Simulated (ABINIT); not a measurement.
Write the native input for ABINIT 10.8.3 (patched build) that does the following.

| Quantity | Value |
| --- | --- |
| Task | equation of state |
| Functional | PBE |
| Potentials or basis | JTH PAW PBE v2.0 |
| Cutoff | 435 eV |
| k mesh | 10 × 10 × 6 |
| Occupations | fermi-dirac, width 0.05 eV |
| Spin | no spin polarisation |
| Fine-grid cutoff | 870.764 eV |

The system is MoW.

```xyz
2
Lattice="1.5793 -2.2343 0.0000 1.5793 2.2343 0.0000 0.0000 0.0000 4.4866" Properties=species:S:1:pos:R:3 pbc="T T T"
W     1.5793    0.0000    2.2433
Mo    0.0000    0.0000    0.0000
```

The cell comes from a database or a generator and needn't be the stable form of this composition.

The input as run:

run.abi

```
# Datasets: one volume each
ndtset 7
getwfk -1
scalecart1 3*0.9795861087
scalecart2 3*0.9864848297
scalecart3 3*0.9932883884
scalecart4 3*1.0000000000
scalecart5 3*1.0066227096
scalecart6 3*1.0131594038
scalecart7 3*1.0196128224

# Pseudopotentials
pp_dirpath "./"
pseudos "W.GGA_PBE-JTH.xml, Mo.GGA_PBE-JTH.xml"

# Structure
acell 2.7360971493 2.7360971493 4.48659404 Angstrom
rprim
     0.5772027139    -0.8166008983     0.0000000000
     0.5772027139     0.8166008983     0.0000000000
     0.0000000000     0.0000000000     1.0000000000
ntypat 2
znucl 74 42
natom 2
typat 1 2
xred
     0.5000000000     0.5000000000     0.5000000000
     0.0000000000     0.0000000000     0.0000000000
chkprim 0
chksymtnons 0
tolsym 1.0e-6

# Plane-wave basis
ecut 16.0
pawecutdg 32.0
pawxcdev 0

# k points
kptopt 1
ngkpt 10 10 6
nshiftk 1
shiftk 0.0 0.0 0.0

# Exchange and correlation
ixc 11

# Bands and occupations
nband 18
occopt 3
tsmear 0.05 eV

# SCF cycle
nstep 100
tolvrs 1.0e-9

# Output
iomode 3
prtwf 1
prtden 0
prteig 0
prtebands 0
enunit 1
```

Potentials or basis: JTH PAW PBE v2.0.

Launch:

```console
$ abinit run.abi > log 2>&1
```

Results of the run:

* Equilibrium volume: 16.00 Å³/atom
* Bulk modulus at fixed shape and positions: 281 GPa
* Pressure derivative of the bulk modulus: 4.1

Caveat: pressures at fixed basis lie under the slope of the energies; the cell was scaled at fixed shape and fractional positions, which overstates the stiffness of a crystal with free parameters, most of all of layers and chains.

Wall time 2.3 min on 1 thread of AMD EPYC 9R45 96-Core Processor (Zen 5) (shared host), peak memory 0.17 GiB.
